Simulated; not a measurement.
# BaMn2Sb2 (I4/mmm): notebook, part 2 of 2

The steps go on from the part before.

## 4. Relaxation of cell and atoms, BLYP+D4, collinear spin, ferromagnetic start

Input file input.yaml:

```yaml
crystal:
  lattice:
    - [-2.265153, 2.265153, 6.471912]
    - [2.265153, -2.265153, 6.471912]
    - [2.265153, 2.265153, -6.471912]
  atoms:
    - { symbol: Ba, position: [0.0, 0.0, 0.0] }
    - { symbol: Sb, position: [0.363767, 0.363767, 0.0] }
    - { symbol: Sb, position: [0.636233, 0.636233, 0.0] }
    - { symbol: Mn, position: [0.25, 0.75, 0.5], spin: 4.0 }
    - { symbol: Mn, position: [0.75, 0.25, 0.5], spin: 4.0 }
hamiltonian:
  xc: blyp
  pseudopotentials: { kind: paw }
  dispersion: d4
magnetization:
  spin_polarized: true
kpoints:
  mp_grid: { grid: [8, 8, 8] }
scf:
  occupations: { method: fermi_dirac, width: 0.05 }
output:
  forces: true
  stress: true
relax:
  f_tol: 0.01
  max_steps: 40
  cell: { stress_tol: 0.05 }
```

Potentials or basis: built-in PAW.

Launch:

```sh
$ dft run input.yaml --threads 2 --pin off --max-ram 5632MiB --backend cpu --events-out ev --progress --plain --runs-dir out
```

Output:

```text
Warning: RAYON_NUM_THREADS=2 ignored (pool sized by the plan → 2); use --threads N
basis.fft_grid_basis auto: the FFT boxes are laid along the combinations [[1, 0, 1], [0, 1, 1], [0, 0, 1]] of the cell's own vectors, 4.530, 4.530 and 7.221 Å long. The dense box has 32×32×50 points. Along the cell's own vectors, as sized, it would have 50×50×50, 2.44 times as many. Of the 16 symmetry operations that the crystal satisfies within crystal.symmetry.tolerance (time reversal apart; of a slab, those that keep its plane) the dense box along the cell's own vectors carries 16, and the one as laid loses 12 of those. basis.fft_grid_basis: typed keeps the cell's own vectors: state it where this run's energies or levels are differenced outside the engine with another run's, or held beside a run that keeps those vectors.
Engine: dft, x86_64-unknown-linux-gnu
Pseudopotentials: kind: paw
Pseudopotential: Ba, paw, valence charge 10, recommended cutoff 420 eV (normal), Ba.paw
Pseudopotential: Sb, paw, valence charge 15, recommended cutoff 420 eV (normal), Sb.paw
Pseudopotential: Mn, paw, valence charge 15, recommended cutoff 420 eV (normal), Mn.paw
Functional definition: BLYP
  parameter beta = 0.0042
  parameter a = 0.04918
  parameter b = 0.132
  parameter c = 0.2533
  parameter d = 0.349
  exchange = b88_x(beta = beta)
  correlation = lyp_c(a = a, b = b, c = c, d = d)
Crystal: 5 atoms, lattice volume = 132.827 Å³
Basis set: ecut = 420 eV, 2573 PW (Γ), FFT grids on a1+a3, a2+a3, a3, exchange–correlation on 64×64×100 points (8 copies of the dense FFT grid, shifted against one another)
Bands: 47, of which v1, the nominal top of the filled ones, is band 35 counted from 1 (34 counted from 0)
Symmetry: 16 space group operations
Space group: I4/mmm (ITA 139), of the structure as read, at distance tolerance 5.1e-5 Å
Magnetic group: BNS 139.531 (UNI 1191), of the structure as read, at distance tolerance 5.1e-5 Å
k-points: 59 of 512
Non-local potential: Ba, projectors of the file, l = 0: 3, l = 1: 2, l = 2: 2, l = 3: 2
Non-local potential: Sb, projectors of the file, l = 0: 2, l = 1: 2, l = 2: 2, l = 3: 2
[... 180 lines left out ...]
Entropy (-TS):   -0.042060 eV (-8.412 meV/atom)
Fermi energy:    11.514127 eV
--- Per-component energies (eV) ---
  E_band       = -880.251807
  E_kinetic    = 1197.430940
  E_local      = -9470.178466  (includes V_loc(G=0)·N_el)
  E_nonlocal   = 1272.362043
  E_hartree    = 4180.200823
  E_xc         = -662.298687
  E_vxc        = -604.986323  (∫ρ·V_xc dr)
  E_paw        = -17065.747623  (= ΣΔE_a)
  E_vpaw       = -1635.282079  (= ΣTr[D̂ρ^β])
  E_aug_tail   = -0.000025  (compensation charges beyond the density's cutoff)
  E_ewald      = -6236.138145
  E_disp       = -3.788768  (pairwise vdW)
  E_core_change = -0.037455  (= ΣΔE_core)
  E_smearing   = -0.042060  (= −TS)
  E_closure    = -0.000000  (closes the sum)
  Σ components = -26788.237423   (vs F -26788.237423, Δ=0.00e0)
--- Forces (eV/Å), atoms counted from 1 ---
  atom   1  Ba     0.00000000     0.00000000    -0.00000000
  atom   2  Sb     0.00000000    -0.00000000     0.00387283
  atom   3  Sb     0.00000000    -0.00000000    -0.00387283
  atom   4  Mn     0.00000000     0.00000000     0.00000000
  atom   5  Mn     0.00000000     0.00000000     0.00000000
  max |Σ_I F_I| component: 6.94e-18 eV/Å
--- Stress (GPa, compression-positive) ---
        0.027253      -0.000000      -0.000000
       -0.000000       0.027253      -0.000000
       -0.000000       0.000000       0.032573
  P = ⅓ Tr σ = 0.0290 GPa (0.290 kbar)
--- Relaxed structure (8 steps of the walk, 7 accepted, 1 SCFs on fresh bases) ---
  F+E_penalty+E_count = -26788.23742325 eV   max|allowed force component| = 3.873e-3 eV/Å   (the final SCF, on the basis selected at the relaxed cell)
  cell:  # Å, volume = 129.0687 Å³
    - [-2.1921970500957157, 2.1921970500957157, 6.714316675652159]
    - [2.1921970500957157, -2.1921970500957157, 6.714316675652159]
    - [2.1921970500957157, 2.1921970500957157, -6.714316675652159]
  atoms:
    - { symbol: Ba, position: [7.538591031807546e-21, 7.538591031807528e-21, -2.457732985583911e-35] }
    - { symbol: Sb, position: [0.36336224089866004, 0.36336224089866004, -1.675501083302552e-34] }
    - { symbol: Sb, position: [0.6366377591013396, 0.6366377591013396, -1.707758020198045e-34] }
    - { symbol: Mn, position: [0.24999999999999992, 0.7500000000000001, 0.5000000000000001] }
    - { symbol: Mn, position: [0.7500000000000001, 0.24999999999999992, 0.5000000000000001] }
```

Run time: 7.8 min. Hardware: 2 threads of Intel Xeon at 2.50GHz (Skylake/Cascade Lake), shared host; peak memory 0.87 GiB.

Results:

```yaml
Free_energy: -26788.2374 eV
Relaxed_volume: 25.81 Å³/atom
Relaxed_cell: a = 7.396 Å, b = 7.396 Å, c = 7.396 Å, α = 145.51°, β = 145.51°, γ = 49.57°
Space_group_after_relaxing_to_0.05_Å: I4/mmm (No. 139)
Energy_gained_by_relaxing: 7.3 meV/atom
Ionic_steps: 8
Pressure_after_relaxing: 0.0 GPa
Largest_force_after_relaxing: 0.004 eV/Å
Net_moment: 6.98 μB per cell
Absolute_moment: 7.45 μB per cell
Site_moments: Ba +0.03; Sb -0.06; Mn +3.34 μB
```

Forces on the atoms (eV/Å):
```
Ba   0.000  0.000  0.000
Sb   0.000  0.000  0.004
Sb   0.000  0.000 -0.004
Mn   0.000  0.000  0.000
Mn   0.000  0.000  0.000
```

The path:
| step | energy change (eV) | largest force (eV/Å) | volume (Å³) |
| --- | --- | --- | --- |
| 1 | 0.0000 | 0.0835 | 132.83 |
| 2 | -0.0059 | 0.0699 | 132.49 |
| 3 | -0.0359 | 0.0061 | 129.25 |
| 4 | -0.0365 | 0.0112 | 128.70 |
| 5 | -0.0366 | 0.0029 | 128.88 |
| 6 | -0.0367 | 0.0090 | 128.93 |
| 7 | -0.0368 | 0.0040 | 129.07 |
| 8 | -0.0363 | 0.0039 | 129.07 |

Final structure:
```xyz
5
Lattice="-2.1922 2.1922 6.7143 2.1922 -2.1922 6.7143 2.1922 2.1922 -6.7143" Properties=species:S:1:pos:R:3 pbc="T T T"
Ba    0.0000    0.0000    0.0000
Sb    0.0000    0.0000    4.8795
Sb    0.0000    0.0000    8.5492
Mn    2.1922    0.0000    3.3572
Mn    0.0000    2.1922    3.3572
```

Caveat: the magnetic or orbital state may not be the lowest; the plane-wave basis is chosen anew once the cell has moved, so the energies of steps on either side of that aren't comparable; only a ferromagnetic start was run, and an antiferromagnetic order may lie lower in energy; the PAW data sets come from PBE, with cores solved anew for the run's functional, which leaves a small shift of forces and pressure. Spin-orbit coupling is left out, which matters for the levels of Ba, Sb.
